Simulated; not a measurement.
Theory: DFT PBE, scalar-relativistic, plane waves, PAW. Settings: cutoff 420 eV, Γ-centred meshes spaced at most about 0.3 Å⁻¹, and about 0.25 Å⁻¹ or finer for metals (2π included), Gaussian smearing. No spin polarisation.

Each guess is relaxed in cell and atoms at zero pressure, on a coarse mesh first where it starts far from rest and then on a converged one. The steps can't lower the symmetry of the start, but it can rise. Energies are static (0 K, no zero-point motion).

This guess for PtS2 isn't its lowest structure:

```cif
data_structure
_symmetry_space_group_name_H-M 'Pbam'
_symmetry_Int_Tables_number 55
_cell_length_a 4.4489
_cell_length_b 8.0911
_cell_length_c 4.1977
_cell_angle_alpha 90.000
_cell_angle_beta 90.000
_cell_angle_gamma 90.000
_cell_volume 151.10
loop_
_atom_site_label
_atom_site_type_symbol
_atom_site_symmetry_multiplicity
_atom_site_Wyckoff_symbol
_atom_site_fract_x
_atom_site_fract_y
_atom_site_fract_z
_atom_site_occupancy
Pt1 Pt 2 d 0.50000 0.00000 0.50000 1
S1 S 4 h 0.35205 0.26915 0.50000 1
```

Q: Where does the relaxation end?

A: Pbam at 25.2 Å³/atom → Cmmm at 19.1 Å³/atom. Conventional cell: a = 5.203 Å, b = 8.171 Å, c = 2.692 Å. Pt has 4 S at 2.42 Å and 2 Pt at 2.69 Å; S is surrounded by 2 Pt at 2.42 Å and 4 S at 2.60–2.69 Å.

```
Pt S
1.0
     2.60165   -4.08535    0.00000
     2.60165    4.08535    0.00000
     0.00000    0.00000    2.69187
Pt S
1 2
Direct
  0.50000 0.50000 0.50000
  0.00000 0.50000 0.50000
  0.50000 0.00000 0.50000
```

Q: Compare it with the lowest PtS2 structure at this level.

A: It lies 0.69 eV/atom above the lowest of the 10 forms computed, a structure that the Crystallography Open Database (COD) lists, of the cadmium iodide type. Space group P-3m1 (No. 164), trigonal, a = 3.577 Å, c = 6.497 Å. Pt has 6 S at 2.40 Å; S is surrounded by 3 Pt at 2.40 Å. That form has 24.0 Å³/atom and a gap of 1.49 eV on its mesh; the guess's end has none. Counting S atoms around Pt (those within 1.25 times the shortest such distance or 1.15 times the sum of covalent radii), the guess's end has Pt 4 and the lowest form has Pt 6.

Weakly bound directions are ill-defined at this level, which has no dispersion term (P-3m1), and this can change margins and order among such cells. Spin–orbit coupling, which can matter for Pt, is left out. Kohn–Sham gaps at this level usually fall short of measured ones. Some candidate types were left out of the draw beforehand, so a known form may be missing.

The relaxation ends in a dense, gapless arrangement far above the layered form, and the bonding suggests why. In the cadmium iodide type, Pt(IV) is low-spin d⁶ in octahedral coordination: the t2g-derived states are filled, the σ-antibonding eg-derived states are empty, and sulfur is present as sulfide with no S–S bonds. This accounts for both the gap and much of the stability. The Cmmm structure gives up two Pt–S contacts per metal atom without shortening the remaining four. In return it gains Pt–Pt contacts of 2.69 Å, about as short as in the metal, and S–S contacts of 2.60–2.69 Å, far too long for disulfide bonds. Broad bands from these Pt chains and sulfur nets probably close the gap.

The greater density of the Cmmm form shouldn't be read as a sign that pressure would favour it. The computed layer repeat of 6.497 Å is much longer than that of real PtS2, most likely because interlayer dispersion attraction is missing, and a realistic spacing would remove the apparent volume advantage.
